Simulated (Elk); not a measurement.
MnCl2 (R-3m): Fourier components of the computed spin density

```
CELL_PARAMETERS angstrom
1.84300 1.06406 5.82333
-1.84300 1.06406 5.82333
0.00000 -2.12811 5.82333
ATOMIC_POSITIONS crystal
Mn 0.00000 0.00000 0.00000
Cl 0.25000 0.25000 0.25000
Cl 0.75000 0.75000 0.75000
```

Geometry: a structure as deposited in COD (the entry's cell lengths or inner coordinates differ somewhat from later room-temperature determinations); nothing is relaxed.

Functional, mesh and filling: PBE, 8×8×8 k mesh, Fermi–Dirac smearing of 0.08 eV. Elk is version 11.2.3 with local patches, all-electron APW+lo. Site moments are integrated in spheres about the atoms. Seed fields start moments on Mn1↑.

Site moments (μB): Mn1 4.48, Cl2 0.10, Cl3 0.10. Cell moment 5.00 μB.

F_M is the Fourier component of the spin density over the cell (no orbital part, no thermal factor), F_c that of the electron density; indices refer to the reciprocal vectors of the cell shown.

```
   h k l  equivalent reflections  sin θ/λ (1/Å)  size of F_M (μB/cell)  size of F_c (e/cell)
   0 0 0                       1          0.000                  5.000                 59.00
-1 -1 -1                       2          0.086                  4.264                 23.16
   0 0 1                       6          0.159                  3.513                 20.43
 -1 -1 0                       6          0.167                  3.292                  6.16
   2 2 2                       2          0.172                  3.217                  5.94
   1 1 2                       6          0.194                  3.156                 43.77
-1 -2 -2                       6          0.212                  2.872                 18.50
-3 -2 -2                       6          0.254                  2.303                 17.33
   3 3 3                       2          0.258                  2.342                 16.97
  1 -1 0                       6          0.271                  2.209                 36.97
   3 3 2                       6          0.277                  2.133                 36.51
   2 0 1                      12          0.285                  2.017                 16.27
 -1 -1 1                       6          0.315                  1.748                 15.31
  0 -2 0                       6          0.318                  1.653                  3.18
-2 -3 -1                      12          0.321                  1.634                  3.17
   4 3 3                       6          0.326                  1.591                  3.15
   0 2 2                       6          0.334                  1.594                 32.78
-4 -4 -4                       2          0.343                  1.496                 32.21
   3 1 1                       6          0.344                  1.420                 14.69
   3 4 4                       6          0.352                  1.406                 14.30
-3 -3 -1                       6          0.372                  1.269                 13.73
   3 2 4                      12          0.374                  1.222                 13.80
-4 -2 -2                       6          0.388                  1.113                 30.01
   4 5 4                       6          0.404                  1.040                 12.99
  1 0 -2                      12          0.415                  0.962                 12.71
  -1 1 2                      12          0.418                  0.959                  3.36
-4 -4 -2                       6          0.424                  0.927                  3.38
-5 -5 -5                       2          0.429                  0.895                 12.31
   0 3 1                      12          0.430                  0.876                 28.09
-5 -4 -5                       6          0.430                  0.894                  3.41
   5 3 4                      12          0.438                  0.829                 27.76
 0 -3 -2                      12          0.438                  0.845                     ?
-3 -5 -3                       6          0.444                      ?                 11.98
-1 -4 -2                      12          0.460                  0.727                 11.62
 2 -1 -1                       6          0.470                      ?                 26.50
-3 -4 -1                      12          0.473                  0.666                 26.37
```

**Question.** Fill in "size of F_c (e/cell)" for the row "0 -3 -2".

**Answer.** 12.14.

**Question.** Fill in "size of F_M (μB/cell)" for the row "2 -1 -1".

**Answer.** 0.684.

**Question.** Give the missing entry: row "-3 -5 -3", column "size of F_M (μB/cell)".

**Answer.** 0.797.

**Question.** One atom carries nearly all of the moment. What form factor |F_M|/|F_M(000)| does (-1 -1 -1) give?

**Answer.** 0.85 at sin θ/λ = 0.086 1/Å.

Elk makes no search for lower states. The magnetic state is the one that this cell and start allow. It needn't be the compound's measured order, which may need a larger cell or be absent.

The Elk run behind this (3 atoms in its input) needed 1.9 min of wall time on 2 threads of Arm Neoverse V2. The command was `OMP_NUM_THREADS=2 elk`. The host was shared with other jobs.
